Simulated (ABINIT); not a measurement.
# SiRu in ABINIT: the effect of functional

SiRu:

```
Ru Si
1.0
     2.91612    0.00000    0.00000
     0.00000    2.91612    0.00000
     0.00000    0.00000    2.91612
Ru Si
1 1
Cartesian
  0.0000 0.0000 0.0000
  1.4581 1.4581 1.4581
```

The cell comes from a database or a generator and needn't be the stable form of this composition.

Alike in all runs:

| Item | Value |
| --- | --- |
| Program | ABINIT 10.8.3 (patched build) |
| Task | single point |
| Potentials or basis | JTH PAW PBE v2.0 |
| Cutoff | 490 eV |
| k mesh | 9 × 9 × 9 |
| Occupations | fermi-dirac, width 0.05 eV |
| Spin | no spin polarisation |

Q: One run gave: pressure 8.1 GPa. Which functional did it use?
A. revPBE
B. PW91
C. AM05
D. RPBE
E. LDA

A: A.

```csv
functional,pressure (GPa)
LDA,-5.2
PBEsol,-1.1
RPBE,9.0
BLYP,17.7
AM05,-3.1
r2SCAN,0.5
SCAN,-6.0
revPBE,8.1
PW91,6.8
WC,0.5
```

Caveats: the PAW data sets were made with another functional, which shifts forces and pressure a little.

Runs at the PBE level aren't shown here.

Time and hardware: 10 timed runs behind this (inputs of 2 atoms) took 22 s to 2.2 min of wall time each (median 39 s), on one thread of Arm Neoverse V1. The hosts were shared, so the times are rough.
